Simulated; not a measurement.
The system is Cu3N.

```
Cu N
1.0
     3.80700    0.00000    0.00000
     0.00000    3.80700    0.00000
     0.00000    0.00000    3.80700
Cu N
3 1
Direct
  0.00000 0.00000 0.50000
  0.00000 0.50000 0.00000
  0.50000 0.00000 0.00000
  0.00000 0.00000 0.00000
```

Base run:

```yaml
Program: an electronic-structure code
Functional: RPBE
Potentials_or_basis: built-in PAW
Cutoff: "420 eV (not typed: the program's choice for these potentials)"
k_mesh: 7 × 7 × 7
Occupations: fermi-dirac, width 0.05 eV
Spin: no spin polarisation
```

Its results: pressure 5.7 GPa.

The run is repeated on the same cell with these changes: functional from RPBE to PBE. What comes out?

Pressure 1.8 GPa.

PBE binds more tightly than RPBE, so the same cell stands under less pressure.

Caveats: the PAW data sets come from PBE, with cores solved anew for the run's functional, which leaves a small shift of forces and pressure (some runs).

Timing: of two timed runs behind this (inputs of 4 atoms), the shorter needed 8.3 s of wall time and the longer 9.1 s, on 2 threads of Intel Xeon at 2.5 GHz (Skylake/Cascade Lake). The hosts were shared, and the program was a development build.
